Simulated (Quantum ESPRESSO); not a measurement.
The system is AlBW.

```
W Al B
1.0
     1.60298   -6.95870    0.00000
     1.60298    6.95870    0.00000
     0.00000    0.00000    3.10445
W Al B
2 2 2
Direct
  0.90958 0.09042 0.25000
  0.09042 0.90958 0.75000
  0.30014 0.69986 0.75000
  0.69986 0.30014 0.25000
  0.46548 0.53452 0.75000
  0.53452 0.46548 0.25000
```

The cell comes from a database or a generator and needn't be the stable form of this composition.

| Quantity | Value |
| --- | --- |
| Program | Quantum ESPRESSO 7.5 |
| Task | single point |
| Functional | PBE |
| Potentials or basis | SSSP 1.3 efficiency PBE |
| Cutoff | 748 eV |
| Density cutoff | 5987 eV |
| k mesh | 9 × 9 × 9 |
| Occupations | fermi-dirac, width 0.05 eV |
| Spin | no spin polarisation |

On this cell: pressure 3.8 GPa; largest force 0.093 eV/Å; band gap on the k mesh none (metal or under the smearing width).

The same run follows on a disturbed copy (atoms moved at random, drawn with an rms of 0.05 Å):

```xyz
6
Lattice="1.6030 -6.9587 0.0000 1.6030 6.9587 0.0000 0.0000 0.0000 3.1044" Properties=species:S:1:pos:R:3 pbc="T T T"
W     1.6196   -5.7423    0.7755
W     1.6220    5.7213    2.2949
Al    1.6259    2.7526    2.3569
Al    1.6030   -2.7406    0.7690
B     1.5604    0.4990    2.3523
B     1.5740   -0.4400    0.8313
```

**Question.** What changes?

**Answer.** The energy (extrapolated to zero smearing) moves by +21.9 meV/atom; pressure 6.2 GPa; largest force 1.288 eV/Å; band gap on the k mesh none (metal or under the smearing width).

Forces in eV/Å, atoms in the order of the input:
```
W   -0.534  1.164  0.140
W   -0.502 -0.415  0.864
Al  -0.138  0.513 -0.269
Al   0.155 -0.457  0.058
B    0.551 -0.359  0.065
B    0.469 -0.446 -0.858
```

Stress tensor (GPa, compression positive):
```
 5.64 -0.28 -0.36
-0.28  7.93 -0.06
-0.36 -0.06  5.05
```

Timing: of two timed runs behind this (PBE single point; inputs of 6 atoms), the shorter took 2.9 min of wall time and the longer 7.3 min, on 2 MPI ranks of Arm Neoverse V1. Launch command of the longer: `OMP_NUM_THREADS=1 mpirun -n 2 pw.x -nk 2 -in pw.in > pw.out`. The hosts were shared with other jobs, which can slow a run.
